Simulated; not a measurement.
**CdS: how well frozen cores do**

Aim: solve CdS at one geometry with LAPW, all electrons, frozen-core PAW and all-electron PAW on datasets made for the crystal, and see where they agree.

Method: DFT LDA, scalar-relativistic.

**The experiment to reproduce.**

“Isotope dependence of band-gap energy”, 2008, arxiv:0807.2152 quotes, for a bulk crystal of CdS: band gap 2.5809 ± 0.0002 eV.

How close the calculation comes is told below.

**1. The structure to begin with**

Symmetry: P6_3mc, No. 186, hexagonal system. The conventional cell has a = 4.135 Å, b = 4.135 Å, c = 6.749 Å, α = 90.00°, β = 90.00°, γ = 120.00°. Cd (site symmetry 3m) is surrounded by 4 S at 2.51 to 2.60 Å. Around S (site symmetry 3m) lie 4 Cd at 2.51 to 2.60 Å.

Coordinates:

```
CELL_PARAMETERS angstrom
4.13480 0.00000 0.00000
-2.06740 3.58084 0.00000
0.00000 0.00000 6.74900
ATOMIC_POSITIONS crystal
Cd 0.33333 0.66667 0.00000
Cd 0.66667 0.33333 0.50000
S 0.33333 0.66667 0.38500
S 0.66667 0.33333 0.88500
```

The cell is a deposited one (Crystallography Open Database entry 9008862); the temperature and pressure of the measurement aren't taken into account, and nothing was relaxed.

Atoms are numbered in the order of the input: Cd1, Cd2, S3, S4.

**2. LAPW, all electrons**

input.yaml reads:

```yaml
crystal:
  lattice:
    - [4.1347992034, 0.0, 0.0]
    - [-2.0673996017, 3.5808411497, 0.0]
    - [0.0, 0.0, 6.749]
  atoms:
    - { symbol: Cd, position: [0.3333333333, 0.6666666667, 0.0] }
    - { symbol: Cd, position: [0.6666666667, 0.3333333333, 0.5] }
    - { symbol: S, position: [0.3333333333, 0.6666666667, 0.385] }
    - { symbol: S, position: [0.6666666667, 0.3333333333, 0.885] }
kpoints:
  mp_grid: { grid: [8, 8, 4] }
  band_path:
    path:
      - [0.0, 0.0, 0.0]
      - [0.5, 0.0, 0.0]
      - [0.3333333333, 0.3333333333, 0.0]
      - [0.0, 0.0, 0.0]
      - [0.0, 0.0, 0.5]
      - [0.5, 0.0, 0.5]
      - [0.3333333333, 0.3333333333, 0.5]
      - [0.0, 0.0, 0.5]
      - [0.5, 0.0, 0.5]
    npoints: 14
scf:
  occupations: { method: fermi_dirac, width: 0.02 }
hamiltonian:
  xc: lda
  pseudopotentials: { kind: all_electron, lapw: { basis_error: 0.001 } }
output:
  forces: true
  stress: true
  eigenvalues: true
  fatbands: true
  populations: true
  dos: { projected: true, de: 0.2, e_range: [-14, 8] }
```

Launch:

```
$ dft run input.yaml --threads 1 --pin off --max-ram 4096MiB --backend cpu --events-out ev --progress --plain --runs-dir out
```

Standard output:

```text
Cd: projections on atomic orbitals take those of the free atom 1s2 2s2 2p6 3s2 3p6 3d10 4s2 4p6 4d10 5s2, of charge +0.00 (hamiltonian.pseudopotentials.projection_atoms)
S: projections on atomic orbitals take those of the free atom 1s2 2s2 2p6 3s2 3p4, of charge +0.00 (hamiltonian.pseudopotentials.projection_atoms)
LAPW: plane waves up to 8.110 Å⁻¹, error target 1.0e-3 eV per atom; small_component_spin mean_spin; S in spheres of 1.091 Å, 14 of its electrons in bands, Dirac shells []; Cd in spheres of 1.420 Å, 20 of its electrons in bands, Dirac shells []
Engine: dft
Pseudopotentials: kind: all_electron
Pseudopotential: Cd, LAPW, valence charge 20, Koelling and Harmon's equation, gaussian nucleus
Pseudopotential: S, LAPW, valence charge 14, Koelling and Harmon's equation, gaussian nucleus
Functional definition: SPW92
  exchange = slater_x
  correlation = pw_c
Crystal: 4 atoms, lattice volume = 99.926 Å³
Basis set: ecut = 250.588591664947 eV, 917 PW (Γ), exchange–correlation at level 2
Bands: 41, of which v1, the nominal top of the filled ones, is band 34 counted from 1 (33 counted from 0)
Symmetry: 12 space group operations
Space group: P63mc (ITA 186), of the structure as read, at distance tolerance 4.6e-5 Å
k-points: 30 of 256 (time reversal used)
Non-local potential: Cd, projectors of the file, none
Non-local potential: S, projectors of the file, none
Initial density: superposition of atomic densities (chi_scale 0.1, normalization cell, long waves kept (reshape's long-wave potential 0.00 eV rms))
Initial wavefunctions: plane waves of lowest kinetic energy (no species holds an atomic orbital)
Functional: x = slater, c = lda
iter 1 solved again at ethr=3.74e-3 eV; its pass at ethr=1.00e-1 eV (dr2=2.55e0 eV) is discarded
SCF iter   1: F=—  HF=-325861.922467 eV  |F-HF|=—  |Δ(HF+E_count)|=         —  Δρ=3.58e-2  dr2=2.55e0  ethr=3.74e-3  ⟨swp⟩=2.0  Hψ=8375  notcnv=0
preconditioner: auto → Resta (q_TF=auto, 2.559 Å⁻¹)  ε∞=4.8  [insulator: Δε(μ)=1.521 eV  Ē_g=11.443 eV  σ=0.020 eV  W_gap=1.00  n_scr=34 (ndim 8)  ℏωp=22.3 eV  f_vac=0.143  D(μ)=0.00/eV (n_scr^D=0)  ε∞_Penn≈4.8]
SCF iter   2: F=—  HF=-325861.013672 eV  |F-HF|=—  |Δ(HF+E_count)|=   9.09e-1  Δρ=1.45e-2  dr2=3.70e-1  ethr=3.74e-3  ⟨swp⟩=3.0  Hψ=3691  notcnv=0
SCF iter   3: F=—  HF=-325860.919038 eV  |F-HF|=—  |Δ(HF+E_count)|=   9.46e-2  Δρ=7.77e-3  dr2=1.06e-1  ethr=5.44e-4  ⟨swp⟩=2.0  Hψ=3602  notcnv=0
iter 4 solved again at ethr=9.70e-6 eV; its pass at ethr=1.56e-4 eV (dr2=6.60e-3 eV) is discarded
SCF iter   4: F=—  HF=-325860.892133 eV  |F-HF|=—  |Δ(HF+E_count)|=         —  Δρ=2.26e-3  dr2=6.58e-3  ethr=9.70e-6  ⟨swp⟩=2.0  Hψ=6259  notcnv=0
the basis was enlarged: its passes take 3.4 MiB over the memory plan, 1 of 1 planned eigensolver slots
SCF iter   5: F=—  HF=-325860.888343 eV  |F-HF|=—  |Δ(HF+E_count)|=   3.79e-3  Δρ=6.69e-4  dr2=4.16e-4  ethr=9.67e-6  ⟨swp⟩=2.0  Hψ=3615  notcnv=0
SCF iter   6: F=—  HF=-325860.888534 eV  |F-HF|=—  |Δ(HF+E_count)|=   1.91e-4  Δρ=2.08e-4  dr2=5.70e-5  ethr=6.12e-7  ⟨swp⟩=2.0  Hψ=3406  notcnv=0
SCF iter   7: F=—  HF=-325860.888579 eV  |F-HF|=—  |Δ(HF+E_count)|=   4.50e-5  Δρ=3.91e-5  dr2=2.64e-6  ethr=8.38e-8  ⟨swp⟩=3.0  Hψ=3478  notcnv=0
SCF iter   8: F=—  HF=-325860.888581 eV  |F-HF|=—  |Δ(HF+E_count)|=   2.53e-6  Δρ=1.13e-5  dr2=2.43e-7  ethr=3.88e-9  ⟨swp⟩=3.0  Hψ=3543  notcnv=0
SCF iter   9: F=-325860.888581 eV  HF=-325860.888581 eV  |F-HF|=5.94e-9  |Δ(HF+E_count)|=   7.59e-8  Δρ=2.23e-6  dr2=9.09e-9  ethr=3.58e-10  ⟨swp⟩=3.0  Hψ=3466  notcnv=0
SCF 1 converged in 9 iterations: F = -325860.888581 eV  dr2 = 9.09e-9
NSCF: frozen V_eff on 113 k-points
SCF converged after 9 iterations
Free energy (F): -325860.888581 eV
Harris-Foulkes:  -325860.888581 eV  (|F-HF|=5.94e-9)
Internal energy: -325860.888581 eV  (E = F + TS)
E sigma→0 (E₀):  -325860.888581 eV
Fermi energy:    7.837488 eV
--- Per-component energies (eV) ---
  E_band       = -3474.715769
  E_kinetic    = 340314.099489
  E_xc         = -9471.306354
  E_electrostatic = -656703.681717  (all electrons and nuclei)
  E_smearing   = -0.000000  (= −TS)
  E_closure    = 0.000000  (closes the sum)
  E_atoms      = -325846.100533  (free atoms, spherical and without spin; not in F)
  Σ components = -325860.888581   (vs F -325860.888581, Δ=0.00e0)
  Basis errors (estimates in eV, not in F): energy 4.4e-4 per atom: plane waves 4.1e-4 (2.4e-4 summed), levels above the bands 4.7e-136, relativity 2.7e-9, radial functions 3.4e-5, core shells 2.7e-7; eigenvalues (radial functions only) 9.2e-7; not estimated: angular momenta, meshes, grids; target (lapw.basis_error) 1.0e-3; muffin-tin radii S 1.091 Å, Cd 1.420 Å
--- Forces (eV/Å), atoms counted from 1 ---
  atom   1  Cd    -0.00000000    -0.00000000     0.23672438
  atom   2  Cd     0.00000000     0.00000000     0.23672438
  atom   3  S     -0.00000000    -0.00000000    -0.23673958
  atom   4  S      0.00000000     0.00000000    -0.23673958
  max |Σ_I F_I| component: 3.04e-5 eV/Å
--- Stress (GPa, compression-positive) ---
       -2.102256      -0.000000       0.000000
       -0.000000      -2.102256      -0.000000
        0.000000      -0.000000      -3.896963
  P = ⅓ Tr σ = -2.7005 GPa (-27.005 kbar)
--- Band table (eV; the first three rows and the last of 30) ---
  k-point 0: bands = ["-196.1663", "-196.1663", "-141.8675", "-141.8675", "-141.8675", "-141.8675", "-141.8592", "-141.8592", "-93.7077", "-93.7077", "-54.8700", "-54.8694", "-54.8687", "-54.8687", "-54.8686", "-54.8686", "-4.9717", "-4.5415", "-0.3711", "-0.3711", "-0.3022", "-0.3022", "-0.2983", "0.0755", "0.0755", "0.1689", "0.1689", "0.5191", "3.0328", "6.6448", "6.6448", "7.3196", "7.3582", "7.3582", "8.3012", "9.8324", "13.6434", "13.6434", "13.9050", "14.7081", "14.7081"]
  k-point 1: bands = ["-196.1663", "-196.1663", "-141.8675", "-141.8675", "-141.8675", "-141.8675", "-141.8592", "-141.8592", "-93.7077", "-93.7077", "-54.8699", "-54.8695", "-54.8687", "-54.8687", "-54.8686", "-54.8686", "-4.9074", "-4.6023", "-0.3640", "-0.3640", "-0.3153", "-0.3153", "-0.2546", "0.0918", "0.0918", "0.1579", "0.1579", "0.2625", "3.6285", "6.2857", "6.7437", "6.7437", "7.2477", "7.2477", "9.2260", "9.9173", "13.3894", "13.7111", "13.7111", "14.1484", "14.4332"]
  k-point 2: bands = ["-196.1663", "-196.1663", "-141.8675", "-141.8675", "-141.8675", "-141.8675", "-141.8592", "-141.8592", "-93.7077", "-93.7077", "-54.8697", "-54.8697", "-54.8686", "-54.8686", "-54.8686", "-54.8686", "-4.7532", "-4.7532", "-0.3426", "-0.3426", "-0.3426", "-0.3426", "-0.0816", "-0.0816", "0.1275", "0.1275", "0.1275", "0.1275", "4.8858", "4.8858", "6.9898", "6.9898", "6.9898", "6.9898", "9.9410", "9.9410", "13.2494", "13.2494", "13.9814", "13.9814", "13.9814"]
  k-point 29: bands = ["-196.1663", "-196.1663", "-141.8675", "-141.8675", "-141.8675", "-141.8675", "-141.8592", "-141.8592", "-93.7077", "-93.7077", "-54.8697", "-54.8697", "-54.8690", "-54.8690", "-54.8689", "-54.8689", "-4.4224", "-4.4224", "-0.1539", "-0.1539", "-0.1414", "-0.1414", "0.0579", "0.0579", "0.1083", "0.1083", "0.6414", "0.6414", "3.2183", "3.2183", "4.9582", "4.9582", "6.2555", "6.2555", "11.4532", "11.4532", "13.1776", "13.1776", "13.7436", "13.7436", "16.0539"]
--- Löwdin populations: 4 sites ---
  site symbol       q [e]
     0     Cd     46.7459
     1     Cd     46.7459
     2      S     17.0518
     3      S     17.0518
  spilling = 0.003161 (of n_electrons = 128.000000)
```

It took 2.3 min on 1 thread of Arm Neoverse V1, shared host; peak memory 0.41 GiB.

In short: pressure -2.70 GPa; gap 0.94 eV, direct at Γ; largest force 0.237 eV/Å.

Levels at the path's labelled points, in eV from the valence-band top:

```csv
point,band 31,band 32,band 33,band 34,band 35,band 36,band 37
Γ,-0.71,-0.04,0.00,0.00,0.94,2.47,6.29
M,-2.61,-1.90,-1.25,-0.85,3.50,3.64,4.91
K,-3.17,-1.81,-1.81,-1.79,4.57,4.93,4.93
Γ,-0.71,-0.04,0.00,0.00,0.94,2.47,6.29
A,-0.37,-0.37,-0.37,-0.37,2.58,2.58,5.89
L,-1.40,-1.40,-1.30,-1.30,3.27,3.27,5.11
H,-2.54,-2.54,-1.09,-1.09,4.18,4.18,5.96
A,-0.37,-0.37,-0.37,-0.37,2.58,2.58,5.89
L,-1.40,-1.40,-1.30,-1.30,3.27,3.27,5.11
```

States per cell, counted by energy window (eV from the valence-band top, on a grid of 0.20 eV):

```csv
from,to,total,Cd 4d,S 3p,Cd 5s
-10,-9,0.00,0.00,0.00,0.00
-9,-8,0.00,0.00,0.00,0.00
-8,-7,17.36,16.60,0.64,0.07
-7,-6,2.64,2.35,0.04,0.04
-6,-5,0.00,0.00,0.00,0.00
-5,-4,0.92,0.03,0.58,0.29
-4,-3,2.32,0.13,1.44,0.61
-3,-2,2.00,0.11,1.62,0.14
-2,-1,4.41,0.25,3.89,0.07
-1,0,2.34,0.16,2.10,0.01
0,1,0.00,0.00,0.00,0.00
1,2,0.03,0.00,0.01,0.02
2,3,0.36,0.00,0.09,0.19
3,4,2.35,0.01,0.50,1.03
4,5,1.28,0.00,0.29,0.48
```

**3. Frozen-core PAW**

input.yaml, as its differences from that of step 2:

```diff
@@ -28,3 +28,3 @@
   xc: lda
-  pseudopotentials: { kind: all_electron, lapw: { basis_error: 0.001 } }
+  pseudopotentials: { kind: paw }
 output:
@@ -33,4 +33,9 @@
   eigenvalues: true
-  fatbands: true
+  efg: { contact_densities: true }
   populations: true
+  bader: true
   dos: { projected: true, de: 0.2, e_range: [-14, 8] }
+  write_density: true
+  write_potential: true
+  elf: true
+  volumetric_format: npy
```

Launch:

```
$ dft run input.yaml --threads 1 --pin off --max-ram 4096MiB --backend cpu --events-out ev --progress --plain --runs-dir out
```

Standard output:

```text
Cd: output.efg is read without spin–orbit coupling, which moves field gradients at and beside such atoms by some per cent and up to a factor of two; PAW files take it under magnetization.noncollinear and magnetization.spin_orbit
[... 1 set-up line as earlier in the session ...]
Pseudopotentials: kind: paw
Pseudopotential: Cd, paw, valence charge 20, recommended cutoff 420 eV (normal)
Pseudopotential: S, paw, valence charge 6, recommended cutoff 420 eV (normal)
[... 3 set-up lines as earlier in the session ...]
Crystal: 4 atoms, lattice volume = 99.926 Å³
Basis set: ecut = 420 eV, 1967 PW (Γ)
Bands: 32, of which v1, the nominal top of the filled ones, is band 26 counted from 1 (25 counted from 0)
[... 2 set-up lines as earlier in the session ...]
k-points: 30 of 256 (time reversal used)
Non-local potential: Cd, projectors of the file, l = 0: 3, l = 1: 2, l = 2: 2, l = 3: 1
Non-local potential: S, projectors of the file, l = 0: 2, l = 1: 2, l = 2: 2
PAW form: soft (Blöchl's): semilocal exchange-correlation on the pseudo side does not see the compensation charge
PAW frozen core: Cd, regenerated for the run's functional, and the local potential with it (the file was generated under x = pbe(κ = 0.804, μ = 0.2195149727645171), c = pbe(β = 0.06672455060314922))
PAW frozen core: S, regenerated for the run's functional, and the local potential with it (the file was generated under x = pbe(κ = 0.804, μ = 0.2195149727645171), c = pbe(β = 0.06672455060314922))
PAW one-centre angular grid: Cd, 590 points (default); XC on 64 Gauss nodes
PAW one-centre angular grid: S, 110 points (default); XC on 64 Gauss nodes
Initial density: superposition of atomic densities (neutral atoms: chi_scale 0, normalization atom), corrected by the library's trained network
Initial wavefunctions: pseudopotential atomic-orbital guess
[... 1 set-up line as earlier in the session ...]
SCF iter   1: F=—  HF=-17977.258935 eV  |F-HF|=—  |Δ(HF+E_count)|=         —  Δρ=8.34e-3  dr2=6.86e-2  ethr=1.77e-3  ⟨swp⟩=6.4  Hψ=3982  notcnv=0
preconditioner: auto → Resta (q_TF=auto, 2.447 Å⁻¹)  ε∞=4.8  [insulator: Δε(μ)=0.847 eV  Ē_g=11.407 eV  σ=0.020 eV  W_gap=1.00  n_scr=22 (ndim 8)  ℏωp=22.3 eV  f_vac=0.129  D(μ)=0.00/eV (n_scr^D=0)  ε∞_Penn≈4.8]
SCF iter   2: F=—  HF=-17977.240571 eV  |F-HF|=—  |Δ(HF+E_count)|=   1.84e-2  Δρ=3.43e-3  dr2=1.26e-2  ethr=1.32e-4  ⟨swp⟩=3.0  Hψ=1869  notcnv=0  defer=53
SCF iter   3: F=—  HF=-17977.236853 eV  |F-HF|=—  |Δ(HF+E_count)|=   3.72e-3  Δρ=9.56e-4  dr2=8.16e-4  ethr=2.43e-5  ⟨swp⟩=2.0  Hψ=1210  notcnv=0  defer=53
SCF iter   4: F=—  HF=-17977.236707 eV  |F-HF|=—  |Δ(HF+E_count)|=   1.46e-4  Δρ=2.70e-4  dr2=9.50e-5  ethr=1.57e-6  ⟨swp⟩=2.3  Hψ=1459  notcnv=0  defer=53
SCF iter   5: F=—  HF=-17977.236735 eV  |F-HF|=—  |Δ(HF+E_count)|=   2.78e-5  Δρ=7.64e-5  dr2=7.50e-6  ethr=1.83e-7  ⟨swp⟩=2.8  Hψ=1563  notcnv=0  defer=53
SCF iter   6: F=—  HF=-17977.236739 eV  |F-HF|=—  |Δ(HF+E_count)|=   4.24e-6  Δρ=1.29e-5  dr2=2.78e-7  ethr=1.44e-8  ⟨swp⟩=2.0  Hψ=1022  notcnv=0  defer=53
SCF iter   7: F=-17977.236740 eV  HF=-17977.236740 eV  |F-HF|=4.93e-9  |Δ(HF+E_count)|=   1.99e-7  Δρ=3.22e-6  dr2=1.18e-8  ethr=1.92e-10  ⟨swp⟩=11.9  Hψ=6114  notcnv=0
SCF 1 converged in 7 iterations: F = -17977.236740 eV  dr2 = 1.18e-8
NSCF: frozen V_eff on 113 k-points
SCF converged after 7 iterations
Free energy (F): -17977.236740 eV
Harris-Foulkes:  -17977.236740 eV  (|F-HF|=4.93e-9)
Internal energy: -17977.236740 eV  (E = F + TS)
E sigma→0 (E₀):  -17977.236740 eV
Fermi energy:    7.000882 eV
--- Per-component energies (eV) ---
  E_band       = -1031.688706
  E_kinetic    = 1223.322332
  E_local      = -8068.383359  (includes V_loc(G=0)·N_el)
  E_nonlocal   = 140.943670
  E_hartree    = 3691.801830
  E_xc         = -542.570746
  E_vxc        = -617.000684  (∫ρ·V_xc dr)
  E_paw        = -9032.731661  (= ΣΔE_a)
  E_vpaw       = -1094.172231  (= ΣTr[D̂ρ^β])
  E_aug_tail   = 0.000026  (compensation charges beyond the density's cutoff)
  E_ewald      = -5391.458364
  E_core_change = 1.839533  (= ΣΔE_core)
  E_smearing   = -0.000000  (= −TS)
  E_closure    = 0.000000  (closes the sum)
  Σ components = -17977.236740   (vs F -17977.236740, Δ=0.00e0)
--- Forces (eV/Å), atoms counted from 1 ---
  atom   1  Cd     0.00000000     0.00000000     0.23642544
  atom   2  Cd    -0.00000000    -0.00000000     0.23642544
  atom   3  S      0.00000000     0.00000000    -0.23642570
  atom   4  S     -0.00000000    -0.00000000    -0.23642570
  max |Σ_I F_I| component: 5.23e-7 eV/Å
--- Stress (GPa, compression-positive) ---
       -2.124338       0.000000      -0.000000
        0.000000      -2.124338       0.000000
       -0.000000       0.000000      -3.915129
  P = ⅓ Tr σ = -2.7213 GPa (-27.213 kbar)
--- PAW observables at the nuclei: V_zz in 10²¹ V/m², potentials from the cell's mean, atoms counted from 1 ---
  atom   1  Cd V_zz =    +3.087604   η = 0.0000   by run symmetry: allowed
            electrostatic potential = -7703.769635 V   contact ρ = 1031718.802914 e/Å³
  atom   2  Cd V_zz =    +3.087604   η = 0.0000   by run symmetry: allowed
            electrostatic potential = -7703.769635 V   contact ρ = 1031718.802914 e/Å³
  atom   3  S  V_zz =    -0.741365   η = 0.0000   by run symmetry: allowed
            electrostatic potential = -1633.532735 V   contact ρ = 19603.565927 e/Å³
  atom   4  S  V_zz =    -0.741365   η = 0.0000   by run symmetry: allowed
            electrostatic potential = -1633.532735 V   contact ρ = 19603.565927 e/Å³
--- Band table (eV; the first three rows and the last of 30) ---
  k-point 0: bands = ["-94.5812", "-94.5811", "-55.7316", "-55.7310", "-55.7304", "-55.7304", "-55.7303", "-55.7303", "-5.8076", "-5.3776", "-1.2104", "-1.2104", "-1.1417", "-1.1417", "-1.1376", "-0.7647", "-0.7647", "-0.6715", "-0.6715", "-0.3215", "2.1972", "5.8080", "5.8080", "6.4828", "6.5208", "6.5208", "7.4653", "8.9964", "12.8075", "12.8075", "13.0695", "13.8718"]
  k-point 1: bands = ["-94.5812", "-94.5811", "-55.7315", "-55.7311", "-55.7304", "-55.7304", "-55.7303", "-55.7303", "-5.7434", "-5.4383", "-1.2033", "-1.2033", "-1.1547", "-1.1547", "-1.0940", "-0.7484", "-0.7484", "-0.6825", "-0.6825", "-0.5775", "2.7922", "5.4489", "5.9068", "5.9068", "6.4104", "6.4104", "8.3901", "9.0814", "12.5540", "12.8751", "12.8751", "13.3123"]
  k-point 2: bands = ["-94.5811", "-94.5811", "-55.7313", "-55.7313", "-55.7303", "-55.7303", "-55.7303", "-55.7303", "-5.5892", "-5.5892", "-1.1820", "-1.1820", "-1.1820", "-1.1820", "-0.9210", "-0.9210", "-0.7128", "-0.7128", "-0.7128", "-0.7128", "4.0489", "4.0489", "6.1528", "6.1528", "6.1528", "6.1528", "9.1052", "9.1052", "12.4138", "12.4138", "13.1452", "13.1452"]
  k-point 29: bands = ["-94.5811", "-94.5811", "-55.7313", "-55.7313", "-55.7307", "-55.7307", "-55.7306", "-55.7306", "-5.2587", "-5.2587", "-0.9936", "-0.9936", "-0.9812", "-0.9812", "-0.7822", "-0.7822", "-0.7319", "-0.7319", "-0.1994", "-0.1994", "2.3825", "2.3825", "4.1219", "4.1219", "5.4193", "5.4193", "10.6169", "10.6169", "12.3409", "12.3409", "12.9072", "12.9072"]
--- Löwdin populations: 4 sites ---
  site symbol       q [e]
     0     Cd     18.7535
     1     Cd     18.7535
     2      S      7.0389
     3      S      7.0389
  spilling = 0.007988 (of n_electrons = 52.000000)
--- Bader charges: 4 sites ---
  site symbol  charge [e]  shift [e]
     0     Cd      0.7792     0.0034
     1     Cd      0.7792     0.0034
     2      S     -0.7792     0.0034
     3      S     -0.7792     0.0034
  estimated error of the sums over rays = 3.4e-4 e
```

Wall time 60 s (1 thread of Arm Neoverse V1, shared host); peak memory 0.44 GiB.

In short: pressure -2.72 GPa; gap 0.94 eV, direct at Γ; largest force 0.236 eV/Å; Vzz Cd1 3.09 (η = 0.00), S3 -0.74 (η = 0.00) (10²¹ V/m²).

```csv
atom,Bader charge (e),basin volume (Å³)
Cd1,+0.78,21.59
S3,-0.78,28.37
```

Density in a lattice plane of the grid's cell (edges 4.13 and 6.75 Å, at 0.333 of the third edge), which holds Cd and S.

Ten even steps from ' ' (0.02 e/Å³) to '@' (24.57 e/Å³):
```
                            
                            
                            
                            
                            
                            
                            
                  ....      
              ..--**++::    
              ..++@@@@==    
              ..--**++::    
                  ....      
                            
                            
                            
                            
                            
                            
                            
                            
```
Columns run along the first of these edges and rows up along the second, over one cell in 14 and 20 even steps from the bottom left corner. Atoms in the plane (fractional): Cd at (0.67, 0.50), S at (0.67, 0.89).

ELF in the same plane.

Values, 12 rows by 8 columns:
```
0.37 0.15 0.16 0.61 0.84 0.16 0.46 0.84
0.43 0.10 0.15 0.63 0.82 0.44 0.61 0.82
0.23 0.04 0.06 0.38 0.73 0.85 0.83 0.64
0.08 0.02 0.03 0.11 0.18 0.18 0.18 0.17
0.14 0.14 0.13 0.15 0.32 0.52 0.47 0.24
0.20 0.47 0.40 0.17 0.45 0.87 0.73 0.32
0.36 0.66 0.62 0.22 0.29 0.52 0.47 0.21
0.43 0.63 0.60 0.30 0.16 0.22 0.20 0.16
0.23 0.39 0.35 0.16 0.06 0.06 0.06 0.08
0.08 0.12 0.11 0.06 0.04 0.05 0.05 0.04
0.14 0.17 0.16 0.15 0.37 0.54 0.51 0.27
0.20 0.18 0.17 0.34 0.79 0.82 0.83 0.70
```
Columns run along the first of these edges and rows up along the second, over one cell in 8 and 12 even steps from the bottom left corner. Atoms in the plane (fractional): Cd at (0.67, 0.50), S at (0.67, 0.89).

Both are smooth fields of the valence electrons: close to the nuclei they are not physical.

Maxima of ELF outside the ion cores: 0.88 in the shell around S, 0.8 Å from S.

[end of part 1 of 2]
